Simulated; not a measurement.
# Calculated field gradients at the nuclei for SnO2

The cell is a computed structure from the Materials Project (it need not be an observed phase).

```yaml
crystal:
  lattice:
    - [4.78800, 0.00000, 0.00000]
    - [0.00000, 4.86658, 0.00000]
    - [0.00000, 0.00000, 3.24090]
  atoms:
    - { symbol: Sn, position: [0.50000, 0.50000, 0.50000] }
    - { symbol: Sn, position: [0.00000, 0.00000, 0.00000] }
    - { symbol: O, position: [0.29185, 0.32104, 0.00000] }
    - { symbol: O, position: [0.79185, 0.17896, 0.50000] }
    - { symbol: O, position: [0.20814, 0.82104, 0.50000] }
    - { symbol: O, position: [0.70815, 0.67896, 0.00000] }
```

Atoms are numbered from 1 in the order listed; like atoms form one site, named after its first atom.

Computed with an electronic-structure code: DFT, r2SCAN, plane waves and PAW, scalar-relativistic, 500 eV cutoff, Γ-centred 7×7×10 k-points, Fermi–Dirac smearing 0.01 eV.

C_Q = eQV_zz/h, which is 24.18 MHz for Q = 1 b and V_zz = 10²¹ V/m²; η = (V_xx − V_yy)/V_zz. Directions are in the Cartesian axes of the cell vectors above, for the atom listed; none is given where the gradient is under 0.02 or η is above 0.95.

```tsv
site	first atom	first shell	V_zz (10²¹ V/m²)	η	direction of V_zz (x, y, z)
Sn	1	6 O at 2.09–2.10 Å	-5.05	0.86	0.00 0.00 1.00
O	3	3 Sn at 2.09–2.10 Å	-10.99	0.11	0.71 -0.71 0.00
```

At O V_zz stands upright on the plane through its three neighbours (within 1°).

At this cell the r2SCAN pressure is -8 GPa, so with r2SCAN the cell would shrink if it were relaxed. The entry's cell may itself be off. Without spin–orbit coupling (the program notes it for Sn) the gradients can shift by some per cent, and by up to a factor of two, as the program warns. With these PAW files V_zz is typically within 2 to 3 % of all-electron values, but misses above 10 % occur on Sn.

The run took 68 s of wall time (68 s of CPU time) and 0.61 GiB at its peak, on 1 thread of Arm Neoverse N1 (aarch64; 36 cores open to the job, memory cap 3.0 GiB, no GPU), a shared host with a load of 0.8 a core.
